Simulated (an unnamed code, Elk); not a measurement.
# Bands of HgSe

```
CELL_PARAMETERS angstrom
0.00000 3.03600 3.03600
3.03600 0.00000 3.03600
3.03600 3.03600 0.00000
ATOMIC_POSITIONS crystal
Hg 0.00000 0.00000 0.00000
Se 0.75000 0.75000 0.75000
```

Atoms are numbered in the order listed.

The cell is COD entry 1538962, as deposited and not checked against the literature; nothing was relaxed.

No spin–orbit coupling, which matters for the heavy atoms here.

Method: Elk 11.2.3 with local patches, DFT, PBE, all-electron APW+lo, Dirac cores, scalar-relativistic bands.

Sampling and basis: a Γ-centred 8×8×8 k mesh, Fermi–Dirac smearing of 0.0136 eV, R·Kmax = 8 on the mean sphere radius, lmax = 10, no spin polarisation; the unnamed code's LAPW agrees with Elk's plain run of this crystal in finding no gap (where the two part, Elk's levels and gaps are left out).

Points in fractions of the reciprocal vectors of this cell: Γ (0, 0, 0), X (-0.5, -0.5, 0), U (-0.375, -0.375, 0.25), K (-0.375, 0, 0.375), L (0, 0, 0.5), W (-0.5, -0.25, 0.25). The path joins them by straight lines in the order Γ–X–U–K–Γ–L–W–X; legs that retrace an earlier one aren't tabulated. Energies are in eV from the Fermi level.

(1) Is there a gap?

(2) List the levels between -20 and 10 eV at the symmetry points.

Results:

(1) None at this level of theory (metallic, semimetallic, or a small gap that the functional closes).

(2) 
Γ: -13.51, -7.20 (×3), -6.45 (×2), -0.95, -0.01 (×3), 5.48 (×3), 8.54
X: -12.86, -7.05, -6.69 (×2), -6.33, -6.07, -5.12, -2.33 (×2), 2.78, 2.99, 8.48, 9.87 (×2)
U: -12.88, -6.97, -6.78, -6.61, -6.40, -5.92, -5.29, -2.92, -1.91, 2.93, 4.48, 7.97, 8.23, 8.43
K: -12.88, -6.97, -6.78, -6.61, -6.40, -5.92, -5.29, -2.92, -1.91, 2.93, 4.48, 7.97, 8.23, 8.43
L: -13.02, -7.03 (×2), -6.40 (×2), -6.12, -5.56, -0.99 (×2), 1.11, 6.26 (×2), 7.01, 9.24
W: -12.86, -6.91, -6.80, -6.54, -6.51, -5.82, -5.34, -2.78, -2.44, 3.62, 5.13, 6.09, 7.47

Wall times with 2 atoms in the input: unnamed code, 40 s on one thread (processor not recorded). The unnamed code was a development build.
